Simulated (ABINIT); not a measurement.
# TePb (Fm-3m) in ABINIT: notebook

The runs below take TePb through band structure, equation of state, with r2SCAN, BLYP, PW91, OLYP.

Everything below comes from runs of ABINIT 10.8.3 (patched build). Logs are shortened: lines on timing, memory, paths and dates and some standing lists are left out, and cuts for length are marked. The log counts tension as positive stress, the text compression.

**What was measured.**

A printed reference work, monograph reports, for a bulk crystal of TePb at 4.2 K: band gap 0.19 eV (direct).

The runs below are set against these values where they give the same quantity.

**1. Starting point**

Symmetry: Fm-3m, No. 225, cubic system. Conventional cell: a = 6.462 Å, b = 6.462 Å, c = 6.462 Å, α = 90.00°, β = 90.00°, γ = 90.00°. Pb (site symmetry m-3m) is surrounded by 6 Te at 3.23 Å. Te (site symmetry m-3m) is surrounded by 6 Pb at 3.23 Å.

**2. Band structure, r2SCAN**

Input file run.abi:

```
# Datasets: ground state, then fixed potential
ndtset 2

# Pseudopotentials
pp_dirpath "./"
pseudos "Pb.GGA_PBE-JTH_sp.xml, Te.GGA_PBE-JTH.xml"

# Structure
acell 8.6347709725 8.6347709725 8.6347709725
rprim
     0.0000000000     0.7071067812     0.7071067812
     0.7071067812     0.0000000000     0.7071067812
     0.7071067812     0.7071067812     0.0000000000
ntypat 2
znucl 82 52
natom 2
typat 1 2
xred
     0.0000000000     0.0000000000     0.0000000000
     0.5000000000     0.5000000000     0.5000000000

# Plane-wave basis
ecut 489.804952 eV
pawecutdg 36.0

# Exchange and correlation
ixc -497498
usekden 1
pawxcdev 0

# Bands and occupations
occopt 3
tsmear 0.05 eV

# SCF cycle
nstep 100

# Output
iomode 3
prtwf 0
prteig 0
prtebands 0
enunit 1
prtden1 1
prtkden1 1

# Dataset 1
kptopt1 1
ngkpt1 7 7 7
nshiftk1 1
shiftk1 0.0 0.0 0.0
nband1 9
tolvrs1 1.0e-7

# Dataset 2: bands along G-X-W-K-G-L-U-W-L-K
iscf2 -2
getden2 1
getkden2 1
nband2 13
nbdbuf2 2
tolwfr2 1.0e-12
kptopt2 -9
ndivsm2 8
prteig2 1
kptbounds2
     0.0000000000     0.0000000000     0.0000000000
     0.5000000000     0.0000000000     0.5000000000
     0.5000000000     0.2500000000     0.7500000000
     0.3750000000     0.3750000000     0.7500000000
     0.0000000000     0.0000000000     0.0000000000
     0.5000000000     0.5000000000     0.5000000000
     0.6250000000     0.2500000000     0.6250000000
     0.5000000000     0.2500000000     0.7500000000
     0.5000000000     0.5000000000     0.5000000000
     0.3750000000     0.3750000000     0.7500000000
```

Potentials or basis: JTH PAW PBE v2.0 sp.

The run is started by

```console
$ abinit run.abi > log 2>&1
```

run.abo:

```text
.Version 10.8.3 of ABINIT
 DATASET    1 : space group Fm -3 m (#225); Bravais cF (face-center cubic)
================================================================================
 Values of the parameters that define the memory need for DATASET  1.
     intxc =       0    ionmov =       0      iscf =      17    lmnmax =      13
     lnmax =       5     mgfft =      36  mpssoang =       3    mqgrid =    3001
     natom =       2  nloc_mem =       2    nspden =       1   nspinor =       1
    nsppol =       1      nsym =      48    n1xccc =       1    ntypat =       2
    occopt =       3   xclevel =       2
       mpw =        1678          nfft =       46656          nkpt =          20
 PAW method is used; the additional fine FFT grid is defined by:
   mgfftf=        48    nfftf =    110592
================================================================================
================================================================================

 DATASET    2 : space group Fm -3 m (#225); Bravais cF (face-center cubic)
================================================================================
 Values of the parameters that define the memory need for DATASET  2.
     intxc =       0    ionmov =       0      iscf =      -2    lmnmax =      13
     lnmax =       5     mgfft =      36  mpssoang =       3    mqgrid =    3001
     natom =       2  nloc_mem =       2    nspden =       1   nspinor =       1
    nsppol =       1      nsym =      48    n1xccc =       1    ntypat =       2
    occopt =       3   xclevel =       2
       mpw =        1682          nfft =       46656          nkpt =         139
 PAW method is used; the additional fine FFT grid is defined by:
   mgfftf=        48    nfftf =    110592
================================================================================
================================================================================

--------------------------------------------------------------------------------
------------- Echo of variables that govern the present computation ------------
--------------------------------------------------------------------------------
 -outvars: echo values of preprocessed input variables --------
            acell      8.6347709725E+00  8.6347709725E+00  8.6347709725E+00 Bohr
              amu      2.07200000E+02  1.27600000E+02
             ecut      1.80000000E+01 Hartree
           enunit           1
           getden1          0
           getden2          1
          getkden1          0
          getkden2          1
             iscf1         17
             iscf2         -2
                       outvar_i_n : Printing only first  50 k-points.
              ixc     -497498
           jdtset        1    2
                       outvar_i_n : Printing only first  50 k-points.
           kptopt1          1
           kptopt2         -9
         kptrlatt        7    0    0      0    7    0      0    0    7
          kptrlen1     6.04433968E+01
          kptrlen2     3.00000000E+01
            natom           2
            nband1          9
            nband2         13
           nbdbuf1          0
           nbdbuf2          2
           ndtset           2
           ndivsm1          0
           ndivsm2          8
            ngfft          36      36      36
          ngfftdg          48      48      48
             nkpt1         20
             nkpt2        139
            nstep         100
             nsym          48
           ntypat           2
           occopt           3
        pawecutdg      3.60000000E+01 Hartree
         pawxcdev           0
        prtebands           0
           prteig1          0
           prteig2          1
          prtkden           1
            prtwf           0
            rprim      0.0000000000E+00  7.0710678120E-01  7.0710678120E-01
                       7.0710678120E-01  0.0000000000E+00  7.0710678120E-01
                       7.0710678120E-01  7.0710678120E-01  0.0000000000E+00
           shiftk1     0.00000000E+00  0.00000000E+00  0.00000000E+00
           shiftk2     5.00000000E-01  5.00000000E-01  5.00000000E-01
          spgroup         225
           tolvrs1     1.00000000E-07
           tolvrs2     0.00000000E+00
           tolwfr1     0.00000000E+00
           tolwfr2     1.00000000E-12
           tsmear      1.83746611E-03 Hartree
            typat      1  2
          usekden           1
           useylm           1
                       outvars : Printing only first  50 k-points.
           xangst      0.0000000000E+00  0.0000000000E+00  0.0000000000E+00
                       3.2309999979E+00  3.2309999979E+00  3.2309999979E+00
            xcart      0.0000000000E+00  0.0000000000E+00  0.0000000000E+00
                       6.1057051088E+00  6.1057051088E+00  6.1057051088E+00
[... 229 lines left out ...]
 Angles (23,13,12)=  6.00000000E+01  6.00000000E+01  6.00000000E+01 degrees

[... 34 lines left out ...]
  6.78E-13  3.06E-13  4.26E-13  9.16E-13  6.96E-13
 -5.4576E-01 -4.5607E-01 -3.1049E-01 -2.4214E-01 -2.3236E-01 -9.2707E-03
 -5.0513E-03  4.9098E-02  8.2452E-02  1.7762E-01  1.8715E-01  2.1321E-01
  2.2054E-01

Result for kinetic energy density :

--------------------------------------------------------------------------------
 Total kinetic energy density [Ha/Bohr^3]
)     Maximum=    5.7296E-02  at reduced coord.    0.5000    0.5000    0.5000
)     Minimum=    1.0091E-03  at reduced coord.    0.2500    0.2500    0.2500
   Integrated=    3.6697E+00
--------------------------------------------------------------------------------

--- !ResultsGS
iteration_state: {dtset: 2, }
comment   : Summary of ground state results
lattice_vectors:
- [  0.0000000,   6.1057051,   6.1057051, ]
- [  6.1057051,   0.0000000,   6.1057051, ]
- [  6.1057051,   6.1057051,   0.0000000, ]
lattice_lengths: [   8.63477,    8.63477,    8.63477, ]
lattice_angles: [ 60.000,  60.000,  60.000, ] # degrees, (23, 13, 12)
lattice_volume:   4.5523691E+02
convergence: {deltae:  0.000E+00, res2:  0.000E+00, residm:  9.994E-13, diffor:  0.000E+00, }
etotal    :   6.45345370E+01
entropy   :   0.00000000E+00
fermie    :  -1.32258853E-01
cartesian_stress_tensor: null
pressure_GPa: null
xred      :
- [  0.0000E+00,   0.0000E+00,   0.0000E+00, Pb]
- [  5.0000E-01,   5.0000E-01,   5.0000E-01, Te]
cartesian_forces: null
force_length_stats: {min: null, max: null, mean: null, }
...

 Integrated electronic density in atomic spheres:
 ------------------------------------------------
 Atom  Sphere_radius  Integrated_density
    1        2.91365          2.52777612
    2        2.31107          3.15463428

================================================================================

 ----iterations are completed or convergence reached----

 Mean square residual over all n,k,spin=   58.679E-14; max=  99.936E-14
 reduced coordinates (array xred) for    2 atoms
       0.000000000000      0.000000000000      0.000000000000
       0.500000000000      0.500000000000      0.500000000000

 cartesian coordinates (angstrom) at end:
    1      0.00000000000000     0.00000000000000     0.00000000000000
    2      3.23099999785981     3.23099999785981     3.23099999785981
 length scales=  8.634770972500  8.634770972500  8.634770972500 bohr
              =  4.569324016914  4.569324016914  4.569324016914 angstroms
 Eigenvalues (   eV  ) for nkpt= 139  k points:
 kpt#   1, nband= 13, wtk=  1.00000, kpt=  0.0000  0.0000  0.0000 (reduced coord)
 -16.66602   -9.80691   -5.60003   -5.60003   -5.60003    0.29512    0.29512    0.29512
   1.91369    1.91369    1.91369    3.65495    3.65496
 kpt#   2, nband= 13, wtk=  1.00000, kpt=  0.0217  0.0000  0.0217 (reduced coord)
 -16.66028   -9.82846   -5.60903   -5.60903   -5.56634    0.18887    0.29330    0.29330
   1.87924    1.94182    1.94182    3.65917    3.71463
 kpt#   3, nband= 13, wtk=  1.00000, kpt=  0.0435  0.0000  0.0435 (reduced coord)
 -16.64309   -9.89069   -5.63568   -5.63568   -5.46853   -0.09399    0.28942    0.28942
   1.78404    2.02444    2.02444    3.67179    3.81463
 kpt#   4, nband= 13, wtk=  1.00000, kpt=  0.0652  0.0000  0.0652 (reduced coord)
 -16.61454   -9.98730   -5.67901   -5.67901   -5.31599   -0.48357    0.28731    0.28731
   1.64579    2.15629    2.15629    3.69274    3.88431
 kpt#   5, nband= 13, wtk=  1.00000, kpt=  0.0870  0.0000  0.0870 (reduced coord)
 -16.57481  -10.10998   -5.73748   -5.73748   -5.12339   -0.92031    0.29140    0.29140
   1.48199    2.33072    2.33072    3.72186    3.94217
 kpt#   6, nband= 13, wtk=  1.00000, kpt=  0.1087  0.0000  0.1087 (reduced coord)
 -16.52412  -10.25028   -5.80914   -5.80914   -4.91171   -1.35931    0.30548    0.30548
[... 386 lines left out ...]
 -14.91443  -12.66717   -7.86883   -6.22038   -5.85614   -0.98825   -0.98312    1.26687
   2.17773    4.33780    4.81279    5.98669    6.23618
 kpt# 136, nband= 13, wtk=  1.00000, kpt=  0.4018  0.4018  0.6964 (reduced coord)
 -14.88674  -12.60198   -8.07784   -6.32808   -5.98999   -0.76310   -0.75411    1.61289
   1.93451    4.43071    4.84696    5.90337    6.18973
 kpt# 137, nband= 13, wtk=  1.00000, kpt=  0.3929  0.3929  0.7143 (reduced coord)
 -14.86528  -12.53708   -8.24632   -6.42588   -6.11249   -0.56173   -0.53498    1.71002
   1.89613    4.55720    4.90568    5.83388    6.13584
 kpt# 138, nband= 13, wtk=  1.00000, kpt=  0.3839  0.3839  0.7321 (reduced coord)
 -14.85255  -12.47319   -8.37080   -6.51303   -6.22348   -0.38985   -0.32867    1.50979
   2.10743    4.69836    4.98837    5.79509    6.07343
 kpt# 139, nband= 13, wtk=  1.00000, kpt=  0.3750  0.3750  0.7500 (reduced coord)
 -14.85102  -12.41038   -8.44875   -6.58896   -6.32284   -0.25227   -0.13745    1.33602
   2.24364    4.83323    5.09269    5.80171    6.00129

== END DATASET(S) ==============================================================
================================================================================

 -outvars: echo values of variables after computation  --------
            acell      8.6347709725E+00  8.6347709725E+00  8.6347709725E+00 Bohr
           etotal1     6.4534536987E+01
            fcart1    -0.0000000000E+00 -0.0000000000E+00 -0.0000000000E+00
                      -0.0000000000E+00 -0.0000000000E+00 -0.0000000000E+00
            rprim      0.0000000000E+00  7.0710678120E-01  7.0710678120E-01
                       7.0710678120E-01  0.0000000000E+00  7.0710678120E-01
                       7.0710678120E-01  7.0710678120E-01  0.0000000000E+00
           strten1    -5.1298591988E-05 -5.1298591988E-05 -5.1298591988E-05
                       0.0000000000E+00  0.0000000000E+00  0.0000000000E+00
           xangst      0.0000000000E+00  0.0000000000E+00  0.0000000000E+00
                       3.2309999979E+00  3.2309999979E+00  3.2309999979E+00
             xred      0.0000000000E+00  0.0000000000E+00  0.0000000000E+00
                       5.0000000000E-01  5.0000000000E-01  5.0000000000E-01
 Calculation completed.
```

Wall time 4.1 min (1 thread of Arm Neoverse V2, shared host); peak memory 0.17 GiB.

What came out:

```yaml
Free_energy: 1756.0742 eV
Pressure: 1.5 GPa
Band_gap_along_the_path: 1.03 eV, direct
Valence_electrons_inside_the_program's_atomic_spheres: Pb 2.53; Te 3.15
```

Levels at the corners of the path, in eV from the Fermi level:
```tsv
point	band 3	band 4	band 5	band 6	band 7	band 8
Γ	-2.00	-2.00	-2.00	3.89	3.89	3.89
X	-5.24	-3.50	-3.50	3.01	5.35	5.35
W	-4.51	-4.51	-0.99	1.34	5.08	5.08
K	-4.85	-2.99	-2.72	3.35	3.46	4.93
Γ	-2.00	-2.00	-2.00	3.89	3.89	3.89
L	-1.58	-1.58	-0.55	0.48	0.84	0.84
U	-4.85	-2.99	-2.72	3.35	3.46	4.93
W	-4.51	-4.51	-0.99	1.34	5.08	5.08
L	-1.58	-1.58	-0.55	0.48	0.84	0.84
K	-4.85	-2.99	-2.72	3.35	3.46	4.93
```

Caveat: this odd mesh misses L, where the gap lies, so gap, dielectric constants and Born charges aren't listed; totals of a meta-GGA on PAW files have another zero than those of a GGA; the PAW data sets were made with another functional, which shifts forces and pressure a little; spin-orbit coupling is left out, which moves the levels of the heavy elements; this set keeps more shells in the core, which shifts pressures and gaps.

**3. Band structure, BLYP**

run.abi: that of step 2 with these lines changed.

```diff
@@ -17,14 +17,12 @@
 typat 1 2
-xred
+xcart
      0.0000000000     0.0000000000     0.0000000000
-     0.5000000000     0.5000000000     0.5000000000
+     3.2310000000     3.2310000000     3.2310000000 Angstrom
 
 # Plane-wave basis
-ecut 489.804952 eV
-pawecutdg 36.0
+ecut 15.0
+pawecutdg 30.0
 
 # Exchange and correlation
-ixc -497498
-usekden 1
-pawxcdev 0
+ixc -106131
 
@@ -42,5 +40,4 @@
 prtebands 0
-enunit 1
+enunit 2
 prtden1 1
-prtkden1 1
 
@@ -52,3 +49,3 @@
 nband1 9
-tolvrs1 1.0e-7
+tolvrs1 1.0e-9
 
@@ -57,3 +54,2 @@
 getden2 1
-getkden2 1
 nband2 13
@@ -64,2 +60,3 @@
 prteig2 1
+prtvol2 -3
 kptbounds2
```

Potentials or basis: JTH PAW PBE v2.0 sp.

The run is started by

```console
$ abinit run.abi > log 2>&1
```

Run time: 47 s. Hardware: 1 thread of Arm Neoverse V2, shared host; peak memory 0.14 GiB.

The run converged. Its results:

```
Free energy                                           : -326.5410 eV
Pressure                                              : 5.5 GPa
Band gap along the path                               : 0.83 eV, direct
Valence electrons inside the program's atomic spheres : Pb 2.58; Te 3.16
```

Levels at the corners of the path, in eV from the Fermi level:
```
point  band 1  band 2  band 3  band 4  band 5  band 6  band 7  band 8  band 9  band 10
    Γ  -12.50   -6.23   -1.77   -1.77   -1.77    3.64    3.64    3.64    5.48     5.48
    X  -10.94   -7.92   -4.86   -3.20   -3.20    3.14    4.99    4.99    6.20     8.38
    W  -10.76   -8.58   -4.17   -4.17   -0.82    1.20    4.93    4.93    6.41     6.41
    K  -10.82   -8.55   -4.49   -2.72   -2.51    3.18    3.28    4.89    5.51     8.30
    Γ  -12.50   -6.23   -1.77   -1.77   -1.77    3.64    3.64    3.64    5.48     5.48
    L  -11.08   -9.14   -1.33   -1.33   -0.45    0.37    0.80    0.80    7.87     8.70
    U  -10.82   -8.55   -4.49   -2.72   -2.51    3.18    3.28    4.89    5.51     8.30
    W  -10.76   -8.58   -4.17   -4.17   -0.82    1.20    4.93    4.93    6.41     6.41
    L  -11.08   -9.14   -1.33   -1.33   -0.45    0.37    0.80    0.80    7.87     8.70
    K  -10.82   -8.55   -4.49   -2.72   -2.51    3.18    3.28    4.89    5.51     8.30
```

Caveat: this odd mesh misses L, where the gap lies, so gap, dielectric constants and Born charges aren't listed; the PAW data sets were made with another functional, which shifts forces and pressure a little; spin-orbit coupling is left out, which moves the levels of the heavy elements; this set keeps more shells in the core, which shifts pressures and gaps.

**4. Equation of state, PW91**

Input file run.abi:

```
# Datasets: one volume each
ndtset 7
getwfk -1
scalecart1 3*0.9795861087
scalecart2 3*0.9864848297
scalecart3 3*0.9932883884
scalecart4 3*1.0000000000
scalecart5 3*1.0066227096
scalecart6 3*1.0131594038
scalecart7 3*1.0196128224

# Pseudopotentials
pp_dirpath "./"
pseudos "Pb.GGA_PBE-JTH_sp.xml, Te.GGA_PBE-JTH.xml"

# Structure
acell 8.6347709725 8.6347709725 8.6347709725
rprim
     0.0000000000     0.7071067812     0.7071067812
     0.7071067812     0.0000000000     0.7071067812
     0.7071067812     0.7071067812     0.0000000000
ntypat 2
znucl 82 52
natom 2
typat 1 2
xred
     0.0000000000     0.0000000000     0.0000000000
     0.5000000000     0.5000000000     0.5000000000

# Plane-wave basis
ecut 15.0
pawecutdg 30.0

# k points
kptopt 1
ngkpt 7 7 7
nshiftk 1
shiftk 0.0 0.0 0.0

# Exchange and correlation
ixc -109134

# Bands and occupations
nband 9
occopt 3
tsmear 0.05 eV

# SCF cycle
nstep 100
tolvrs 1.0e-9

# Output
iomode 3
prtwf 1
prtden 0
prteig 0
prtebands 0
```

The run is started by

```console
$ abinit run.abi > log 2>&1
```

Wall time 61 s (1 thread of Arm Neoverse V2, shared host); peak memory 0.14 GiB.

It converged, with:

```
Equilibrium volume                      : 35.32 Å³/atom
Bulk modulus                            : 40 GPa
Pressure derivative of the bulk modulus : 4.7
```

Energy against volume, from the lowest point:
```tsv
volume (Å³/atom)	energy (meV/atom)
31.706	56.57
32.380	35.89
33.055	20.41
33.730	9.58
34.404	2.92
35.079	0.00
35.753	0.44
```

Caveat: pressures at fixed basis lie under the slope of the energies; this odd mesh misses L, where the gap lies, so gap, dielectric constants and Born charges aren't listed; the PAW data sets were made with another functional, which shifts forces and pressure a little; this set keeps more shells in the core, which shifts pressures and gaps.

**5. Equation of state, OLYP**

run.abi: that of step 4 with these lines changed.

```diff
@@ -16,3 +16,3 @@
 # Structure
-acell 8.6347709725 8.6347709725 8.6347709725
+acell 4.56932402 4.56932402 4.56932402 Angstrom
 rprim
@@ -40,3 +40,3 @@
 # Exchange and correlation
-ixc -109134
+ixc -110131
 
@@ -45,3 +45,3 @@
 occopt 3
-tsmear 0.05 eV
+tsmear 0.00183747
 
@@ -57 +57,2 @@
 prtebands 0
+enunit 1
```

The run is started by

```console
$ abinit run.abi > log 2>&1
```

Wall time 58 s (1 thread of Arm Neoverse V2, shared host); peak memory 0.14 GiB.

It converged, with:

| Quantity | Value |
| --- | --- |
| Equilibrium volume | 36.51 Å³/atom (rough: see the caveat) |
| Bulk modulus | 32 GPa (rough) |

Energy against volume, from the lowest point:
| volume (Å³/atom) | energy (meV/atom) |
| --- | --- |
| 31.706 | 80.22 |
| 32.380 | 56.43 |
| 33.055 | 37.43 |
| 33.730 | 22.71 |
| 34.404 | 11.82 |
| 35.079 | 4.36 |
| 35.753 | 0.00 |

Caveat: pressures at fixed basis lie under the slope of the energies; this odd mesh misses L, where the gap lies, so gap, dielectric constants and Born charges aren't listed; the minimum lies near or beyond the end of the volumes run; the PAW data sets were made with another functional, which shifts forces and pressure a little; this set keeps more shells in the core, which shifts pressures and gaps.

**6. Summary**

```tsv
task	level	cutoff (eV)	fine-grid cutoff	pressure (GPa)
band structure	r2SCAN	490	979.61 eV	1.5
band structure	BLYP	408	816.342 eV	5.5
equation of state	PW91	408	816.342 eV	-
equation of state	OLYP	408	816.342 eV	-
```

Alike in all rows: potentials or basis JTH PAW PBE v2.0 sp; no spin polarisation; cell as given; k mesh 7 × 7 × 7; smearing fermi-dirac 0.05 eV.

Caveats: the PAW data sets were made with another functional, which shifts forces and pressure a little; this set keeps more shells in the core, which shifts pressures and gaps; spin-orbit coupling is left out, which moves the levels of the heavy elements (some runs); pressures at fixed basis lie under the slope of the energies (some runs); totals of a meta-GGA on PAW files have another zero than those of a GGA (some runs); the minimum lies near or beyond the end of the volumes run (some runs).

Total energies depend on the potentials used, so only differences within one code and one set of settings carry meaning.

**7. How close it comes**

Step 2. A measured gap of TePb is 0.19 eV (direct; 4.2 K; a printed reference work, monograph); the calculated 1.03 eV misses it by +0.84 eV. Spin-orbit coupling on Pb, Te is left out. The value is that of r2SCAN, without temperature or zero-point motion.

Step 3. A measured gap of TePb is 0.19 eV (direct; 4.2 K; a printed reference work, monograph); the calculated 0.83 eV misses it by +0.64 eV. Spin-orbit coupling on Pb, Te is left out. The value is that of BLYP, without temperature or zero-point motion.
